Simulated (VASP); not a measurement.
# LiBr: single point with PBEsol

LiBr:

```
CELL_PARAMETERS angstrom
3.89577 0.00000 0.00000
-1.94788 3.37383 0.00000
0.00000 0.00000 7.55835
ATOMIC_POSITIONS crystal
Li 0.66667 0.33333 0.87688
Li 0.33333 0.66667 0.37688
Br 0.66667 0.33333 0.49812
Br 0.33333 0.66667 0.99812
```

The cell comes from a database or a generator and needn't be the stable form of this composition.

```yaml
Program: VASP 6.6.1
Task: single point
Functional: PBEsol
Potentials_or_basis: VASP PAW PBE potentials, release 64 (Li_sv, Br)
Cutoff: 520 eV
k_mesh: 9 × 9 × 4
Occupations: gaussian, width 0.05 eV
Spin: no spin polarisation
Dipole_correction: no
Further_INCAR_settings: ALGO = Fast; EDIFF = 1e-07; NBANDS = 18
```

```json
{
  "Largest force": "0.261 eV/Å",
  "Band gap on the k mesh": "4.44 eV, direct"
}
```

Forces on the atoms (eV/Å):
```
Li   0.000  0.000 -0.261
Li   0.000  0.000 -0.261
Br   0.000  0.000  0.261
Br   0.000  0.000  0.261
```

Levels at points of the mesh, in eV from the valence-band top:
```csv
k point,band 7,band 8,band 9,band 10,band 11,band 12,band 13,band 14
"(0.00, 0.00, 0.00)",-0.15,-0.15,0.00,0.00,4.44,6.96,7.81,8.85
"(0.00, 0.00, 0.50)",-0.08,-0.08,-0.08,-0.08,5.99,5.99,8.01,8.01
```

Wall time 110 s on 1 thread of Intel(R) Xeon(R) Platinum 8488C (Sapphire Rapids), on a shared host, peak memory 0.24 GiB.

Caveat: the PAW data sets were made with another functional, which shifts forces and pressure a little; an odd mesh through Γ misses points on the zone boundary, where band edges often lie.
